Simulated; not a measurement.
# SCF log, CrN

CrN is taken as an experimental structure (space group Fm-3m, primitive cell doubled), 4 atoms in the cell. Source: COD entry 1008956; it may be a high-temperature, high-pressure or metastable form.

Method: DFT, PBE, PAW, plane waves, scalar-relativistic in a development build ahead of 0.2.0.

Input file:

```yaml
crystal:
  lattice:
    - [0.0, 4.148, 4.148]
    - [2.074, 0.0, 2.074]
    - [2.074, 2.074, 0.0]
  atoms:
    - { symbol: Cr, position: [0.0, 0.0, 0.0], spin: 3.0 }
    - { symbol: Cr, position: [0.5, 0.0, 0.0], spin: -3.0 }
    - { symbol: "N", position: [0.25, 0.5, 0.5] }
    - { symbol: "N", position: [0.75, 0.5, 0.5] }
  symmetry: { detect: false, time_reversal: true }
magnetization:
  spin_polarized: true
hamiltonian:
  xc: pbe
  pseudopotentials: { kind: paw }
basis:
  ecutwfc: 420
kpoints:
  mp_grid: { grid: [5, 9, 9] }
scf:
  occupations: { method: fermi_dirac, width: 0.02 }
  lower_state_search: "off"
output:
  forces: true
  stress: true
```

Output (shortened):

```
Pseudopotentials: kind: paw
Pseudopotential: Cr, paw, valence charge 14, recommended cutoff 420 eV (normal), Cr.paw
Pseudopotential: N, paw, valence charge 5, recommended cutoff 420 eV (normal), N.paw
Functional definition: PBE
Crystal: 4 atoms, lattice volume = 35.685 Å³
Basis set: ecut = 420 eV, 683 PW (Γ), exchange–correlation on 80×40×40 points (8 copies of the dense FFT grid, shifted against one another)
Bands: 27, of which v1, the nominal top of the filled ones, is band 19 counted from 1 (18 counted from 0)
Symmetry: 1 space group operations
k-points: 203 of 405 (time reversal used)
Non-local potential: Cr, projectors of the file, l = 0: 3, l = 1: 2, l = 2: 3, l = 3: 1
Non-local potential: N, projectors of the file, l = 0: 2, l = 1: 2, l = 2: 1
Initial density: superposition of atomic densities (chi_scale 0.1, normalization cell, long waves kept (reshape's long-wave potential 0.00 eV rms))
Starting moments: Σ|m| = 6 μB on 2 of 4 sites
Initial wavefunctions: pseudopotential atomic-orbital guess
Functional: x = pbe(κ = 0.804, μ = 0.2195149727645171), c = pbe(β = 0.06672455060314922)
SCF iter   1: F=—  HF=-7526.930998 eV  |F-HF|=—  |Δ(HF+E_count)|=         —  Δρ=9.49e-2 (↑9.49e-2 ↓9.49e-2)  dr2=1.22e1  dr2_m=3.41e-1  M=0.000 μB ∫|m|=4.862 μB  β_m=0.30  ethr=3.10e-3  ⟨swp⟩=3.8  Hψ=37930  notcnv=0
preconditioner: auto → Kerker (q_TF=auto, 2.757 Å⁻¹)  [metal: Δε(μ)=0.017 eV  Ē_g=9.954 eV  σ=0.020 eV  W_gap=0.20  n_scr=16 (ndim 8)  ℏωp=29.2 eV  f_vac=0.000  D(μ)=4.31/eV (n_scr^D=60)]
spin=Collinear: Kerker preconditioning applied to the charge; magnetization (m = ρ↑ − ρ↓) channel mixes plain (no charge-response kernel on spin).
SCF iter   2: F=—  HF=-7525.158952 eV  |F-HF|=—  |Δ(HF+E_count)|=    1.77e0  Δρ=3.85e-2 (↑3.85e-2 ↓3.85e-2)  dr2=1.43e0  dr2_m=1.47e-1  M=-0.000 μB ∫|m|=5.208 μB  β_m=0.30  ethr=3.10e-3  ⟨swp⟩=3.6  Hψ=23622  notcnv=0  defer=422
Mixer restart at iter 2: flushing history
spin-set hold released at iteration 2 (the charge has settled, or the pull on large starting moments outlasts its swing): the magnetisation degrees of freedom join the quasi-Newton model from the next iteration; the mixer history was flushed
SCF iter   3: F=—  HF=-7525.104816 eV  |F-HF|=—  |Δ(HF+E_count)|=   5.41e-2  Δρ=2.55e-2 (↑2.55e-2 ↓2.55e-2)  dr2=3.24e-1  dr2_m=8.91e-2  M=-0.000 μB ∫|m|=5.249 μB  β_m=0.49  ethr=3.10e-3  ⟨swp⟩=2.0  Hψ=16992  notcnv=0  defer=430
SCF iter   4: F=—  HF=-7525.187935 eV  |F-HF|=—  |Δ(HF+E_count)|=   8.31e-2  Δρ=1.15e-2 (↑1.15e-2 ↓1.15e-2)  dr2=9.00e-2  dr2_m=1.64e-2  M=0.000 μB ∫|m|=5.262 μB  β_m=0.55  ethr=8.51e-4  ⟨swp⟩=3.0  Hψ=20064  notcnv=0  defer=430
SCF iter   5: F=—  HF=-7525.211598 eV  |F-HF|=—  |Δ(HF+E_count)|=   2.37e-2  Δρ=2.90e-3 (↑2.89e-3 ↓2.90e-3)  dr2=4.07e-3  dr2_m=7.92e-4  M=-0.000 μB ∫|m|=5.280 μB  β_m=0.72  ethr=2.37e-4  ⟨swp⟩=2.7  Hψ=19222  notcnv=0  defer=430
SCF iter   6: F=—  HF=-7525.213563 eV  |F-HF|=—  |Δ(HF+E_count)|=   1.97e-3  Δρ=6.93e-4 (↑6.93e-4 ↓6.42e-4)  dr2=1.40e-4  dr2_m=8.17e-5  M=0.000 μB ∫|m|=5.286 μB  β_m=0.85  ethr=1.07e-5  ⟨swp⟩=3.0  Hψ=22000  notcnv=0  defer=430
SCF iter   7: F=—  HF=-7525.213669 eV  |F-HF|=—  |Δ(HF+E_count)|=   1.06e-4  Δρ=2.52e-4 (↑1.63e-4 ↓2.52e-4)  dr2=5.56e-5  dr2_m=4.06e-6  M=-0.001 μB ∫|m|=5.290 μB  β_m=0.93  ethr=3.70e-7  ⟨swp⟩=2.1  Hψ=17025  notcnv=0  defer=430
SCF iter   8: F=—  HF=-7525.213735 eV  |F-HF|=—  |Δ(HF+E_count)|=   6.67e-5  Δρ=5.54e-4 (↑5.54e-4 ↓5.25e-4)  dr2=4.66e-4  dr2_m=1.79e-5  M=0.004 μB ∫|m|=5.291 μB  β_m=0.93  ethr=1.46e-7  ⟨swp⟩=2.0  Hψ=17456  notcnv=0  defer=430
SCF iter   9: F=—  HF=-7525.213701 eV  |F-HF|=—  |Δ(HF+E_count)|=   3.41e-5  Δρ=2.93e-5 (↑2.93e-5 ↓1.83e-5)  dr2=5.06e-7  dr2_m=6.90e-8  M=0.000 μB ∫|m|=5.291 μB  β_m=0.96  ethr=1.46e-7  ⟨swp⟩=3.0  Hψ=17447  notcnv=0  defer=430
SCF iter  10: F=-7525.213701 eV  HF=-7525.213701 eV  |F-HF|=7.16e-8  |Δ(HF+E_count)|=   1.80e-7  Δρ=9.08e-6 (↑9.08e-6 ↓8.35e-6)  dr2=9.94e-8  dr2_m=1.57e-9  M=0.000 μB ∫|m|=5.292 μB  ethr=2.63e-10  ⟨swp⟩=4.0  Hψ=30080  notcnv=0
SCF 1 converged in 10 iterations: F = -7525.213701 eV  dr2 = 9.94e-8
  greatest PAW one-centre occupation: 1.000 electrons in one spin orbital (limit 2), on the Cr atom at site 0 (counted from 0), in its partial waves of l = 0
SCF converged after 10 iterations
Magnetization: 0.0000 μB (19.0000 up, 19.0000 down)
Absolute magnetization: 5.2892 μB (∫|ρ↑−ρ↓|, with the PAW one-centre terms)
Spin contamination: 2.4922 ħ² per cell (⟨S²⟩ above its minimum at these occupations)
Per-site moments (μB) at R_I (Å): [(2.1796, 0.8555), (-2.1796, 0.8555), (4.1342e-8, 0.8555), (4.4102e-8, 0.8555)]
Free energy (F): -7525.213701 eV
Harris-Foulkes:  -7525.213701 eV  (|F-HF|=7.16e-8)
Internal energy: -7525.211972 eV  (E = F + TS)
E sigma→0 (E₀):  -7525.212837 eV
Entropy (-TS):   -0.001729 eV (-0.432 meV/atom)
Fermi energy:    17.066545 eV
--- Per-component energies (eV) ---
  E_band       = -286.986500
  E_kinetic    = 946.077387
  E_local      = -2803.410166  (includes V_loc(G=0)·N_el)
  E_nonlocal   = 252.683060
  E_hartree    = 1172.311103
  E_xc         = -399.018618
  E_vxc        = -508.487446  (∫ρ·V_xc dr)
  E_paw        = -2646.759801  (= ΣΔE_a)
  E_vpaw       = -518.456581  (= ΣTr[D̂ρ^β])
  E_aug_tail   = 0.000833  (compensation charges beyond the density's cutoff)
  E_ewald      = -4047.095770
  E_smearing   = -0.001729  (= −TS)
  E_closure    = -0.000000  (closes the sum)
  Σ components = -7525.213701   (vs F -7525.213701, Δ=0.00e0)
--- Forces (eV/Å), atoms counted from 1 ---
  atom   1  Cr     0.00000067    -0.00000066    -0.00000065
  atom   2  Cr    -0.00000066     0.00000065     0.00000066
  atom   3  N     -0.00000546     0.00000578     0.00000575
  atom   4  N      0.00000543    -0.00000575    -0.00000574
  max |Σ_I F_I| component: 1.90e-8 eV/Å
--- Stress (GPa, compression-positive) ---
        0.032884       7.030214       7.030214
        7.030221       0.074181      -7.067495
        7.030220      -7.067495       0.074181
  P = ⅓ Tr σ = 0.0604 GPa (0.604 kbar)
```

Among 13 converged runs of this cell from various starts and settings, this end is the lowest found.

The mesh has less symmetry than the lattice, which lowers the symmetry of the run.

The run took 19 s on 2 threads of Arm Neoverse V2, with other jobs on the host, peak memory 0.6 GiB.
